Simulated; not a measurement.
# Notes on TiFeH₂

```
CELL_PARAMETERS angstrom
4.68365 0.00000 0.00000
-0.57351 4.63738 0.00000
0.00000 0.00000 2.82034
ATOMIC_POSITIONS crystal
H 0.00000 0.00000 0.00000
Ti 0.27400 0.23100 0.50000
Ti 0.72600 0.76900 0.50000
H 0.50000 0.00000 0.00000
H 0.00000 0.50000 0.50000
H 0.50000 0.50000 0.00000
Fe 0.20000 0.73600 0.00000
Fe 0.80000 0.26400 0.00000
```

Method: PBE, no spin polarisation; PAW, plane waves to 420 eV, 5×5×8 Γ-centred mesh, fermi-dirac occupations (width 0.1 eV), atoms fixed.

Task: How is the charge shared?

Result: Bader charges in e: Ti +1.29, Fe -0.27, H -0.56 to -0.47. In the mean Ti gives up most and H takes most.

Task: Is the cell too large or too small?

Result: The pressure is -2.8 GPa (compression positive), so with the atoms held at these fractions the cell would first shrink; the forces are large, so a full relaxation may end otherwise. The principal stresses -4.1, -3.7, -0.5 GPa differ, so its shape would change too.

Task: Is there a gap?

Result: It is a metal, with about 5.8 states/eV a cell as the mean within 0.25 eV of the Fermi level, mostly Fe d (51 %) and Ti d (42 %).

Task: Describe some of the short contacts.

Result: H–Fe at 1.64 Å: least valence density 0.62 e/Å³ and ELF 0.24 there. Ti–H at 1.90 Å: least valence density 0.33 e/Å³ and ELF 0.14 there. These are pseudo-fields; inside the PAW spheres they differ from the all-electron ones.

Origin: a database entry at a rescaled volume. Caveats: no spin polarisation, so a magnetic state may lie lower.

It took 68 s on 1 thread of Intel(R) Xeon(R) Platinum 8488C (Sapphire Rapids) (shared host), peak memory 0.5 GiB, starting from a saved density. The time holds forces, stress, Bader, DOS, bands, ELF.
